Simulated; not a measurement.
## PH6NO2: ¹⁷O NMR of the central transition

Cell: a computed structure from the Materials Project (it need not be an observed phase), atoms as given.

```cif
data_PH6NO2
_symmetry_space_group_name_H-M 'Cmme'
_symmetry_Int_Tables_number 67
_cell_length_a 7.6304
_cell_length_b 11.6051
_cell_length_c 4.0496
_cell_angle_alpha 90.000
_cell_angle_beta 90.000
_cell_angle_gamma 90.000
loop_
_atom_site_label
_atom_site_type_symbol
_atom_site_symmetry_multiplicity
_atom_site_Wyckoff_symbol
_atom_site_fract_x
_atom_site_fract_y
_atom_site_fract_z
H1 H 16 o 0.1698 0.9478 0.3529
H5 H 8 n 0.3551 0.7500 0.2579
P P 4 g 0.5000 0.7500 0.0375
N N 4 b 0.2500 0.0000 0.5000
O O 8 m 0.5000 0.6364 0.8475
```

One atom of each set is listed; the run and its k-mesh use a cell of 20 atoms with edges of 6.94, 6.94, 4.05 Å.

Computed with an electronic-structure code: DFT, r2SCAN, plane waves and PAW, scalar-relativistic, 500 eV cutoff, Γ-centred 5×5×8 k-points, Fermi–Dirac smearing 0.05 eV.

¹⁷O has I = 5/2 and Q = -25.58 mb (Pyykkö 2018); at 28.2 T its Larmor frequency is ν₀ = 162.8 MHz. Only the quadrupole interaction is simulated: positions count from each site's isotropic chemical shift, and J coupling is left out, as are shift anisotropy and dipolar coupling, which fast spinning averages.

Simulated pattern of one O site (fast magic-angle spinning, Gaussian broadening 0.1 kHz):

(offset (kHz), height): (-2.454, 0), (-2.381, 2), (-2.308, 5), (-2.235, 6), (-2.162, 6), (-2.089, 6), (-2.016, 6), (-1.944, 6), (-1.871, 7), (-1.798, 7), (-1.725, 7), (-1.652, 7), (-1.579, 11), (-1.507, 48), (-1.434, 88), (-1.361, 66), (-1.288, 52), (-1.215, 47), (-1.142, 44), (-1.070, 42), (-0.997, 42), (-0.924, 42), (-0.851, 42), (-0.778, 44), (-0.705, 46), (-0.632, 50), (-0.560, 56), (-0.487, 69), (-0.414, 100), (-0.341, 97), (-0.268, 22), (-0.195, 1)

Problem. Which |C_Q| and η does the pattern imply?

Solution. The pattern spans 2.04 kHz before broadening and its centre of gravity is at -0.943 kHz, which fixes P_Q; the places of the horns and steps fix η. That gives P_Q = 5.06 MHz, |C_Q| = 5.06 MHz and η = 0.03. The sign of C_Q can't be read from the pattern.

At O V_zz points along its bond to P (within 1°).

At this cell the principal stresses reach 5 GPa in size with r2SCAN, which can matter for small gradients. The largest force is 0.7 eV/Å, so the atoms aren't at the calculated equilibrium and relaxing them would move these values.

The run took 63 s of wall time (63 s of CPU time) and 1 GiB at its peak, on 1 thread of Intel Xeon Platinum 8259CL CPU @ 2.50GHz (Skylake/Cascade Lake) (x86_64; 48 cores open to the job, memory cap 2.5 GiB, no GPU), a shared host with a load of 0.6 a core.
